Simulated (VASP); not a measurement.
Crystal: CsH.

```
Cs H
1.0
     3.81841    0.00000    0.00000
     0.00000    3.81841    0.00000
     0.00000    0.00000    3.81841
Cs H
1 1
Direct
  0.00000 0.00000 0.00000
  0.50000 0.50000 0.50000
```

The cell comes from a database or a generator and needn't be the stable form of this composition.

```yaml
Program: VASP 6.6.1
Task: single point
Functional: PBE
Potentials_or_basis: VASP PAW PBE potentials, release 64 (Cs_sv, H)
Cutoff: 520 eV
k_mesh: 7 × 7 × 7
Occupations: fermi-dirac, width 0.05 eV
Spin: no spin polarisation
```

On this cell: pressure 0.4 GPa; largest force zero by symmetry; band gap on the k mesh 3.05 eV, indirect (least direct gap 3.17 eV).

The same run follows on a disturbed copy (atoms moved at random, drawn with an rms of 0.05 Å):

```
Cs H
1.0
     3.81841    0.00000    0.00000
     0.00000    3.81841    0.00000
     0.00000    0.00000    3.81841
Cs H
1 1
Direct
  0.98351 0.99981 0.99523
  0.50324 0.49346 0.50538
```

What changes?

The energy moves by +0.7 meV/atom; pressure 0.4 GPa; largest force 0.032 eV/Å; band gap on the k mesh 3.06 eV, indirect (least direct gap 3.17 eV).

Forces in eV/Å, atoms in the order of the input:
```
Cs   0.028 -0.009  0.014
H   -0.028  0.009 -0.014
```

Caveats: spin-orbit coupling is left out, which moves the levels of the heavy elements; an odd mesh through Γ misses points on the zone boundary, where band edges often lie.

Timing: of two timed runs behind this (PBE single point; inputs of 2 atoms), the shorter needed 5.5 s of wall time and the longer 33 s, on one MPI rank of Intel Xeon 6975P-C (Granite Rapids). Launch command: `mpirun -np 1 vasp_std > vasp.out`. The hosts were shared with other jobs.
